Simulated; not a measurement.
MgS:

```
CELL_PARAMETERS angstrom
0.00000 2.83312 2.83312
2.83312 0.00000 2.83312
2.83312 2.83312 0.00000
ATOMIC_POSITIONS crystal
S 0.25000 0.25000 0.25000
Mg 0.00000 0.00000 0.00000
```

The cell comes from a database or a generator and needn't be the stable form of this composition.

Base run:

* Program: an electronic-structure code
* Functional: r2SCAN
* Dispersion: D4
* Potentials or basis: all-electron LAPW, scalar-relativistic
* Cutoff: 208 eV
* Density cutoff: 832 eV
* Basis error allowed: 0.001 eV/atom
* k mesh: 8 × 8 × 8
* Occupations: fermi-dirac, width 0.05 eV
* Spin: no spin polarisation

Its results: band gap on the k mesh 4.13 eV, direct; pressure -0.7 GPa.

Task: The run is repeated on the same cell with these changes: dispersion from D4 to none. What comes out?

Result: Band gap on the k mesh 4.13 eV, direct; pressure -0.1 GPa.

Dispersion adds attraction, which lowers the pressure at fixed volume and, as a term added to the energy, leaves the levels alone.

Not every run made on this cell is shown here.

Wall-clock times with 2 atoms in the input: r2SCAN+D4 single point, 6.2 s on one thread of Intel Xeon at 2.7 GHz; r2SCAN band structure, 24 s on one thread of Intel Xeon at 2.5 GHz (Skylake/Cascade Lake). The times give a sense of scale, and aren't a controlled comparison. The hosts were shared, and the program was a development build.
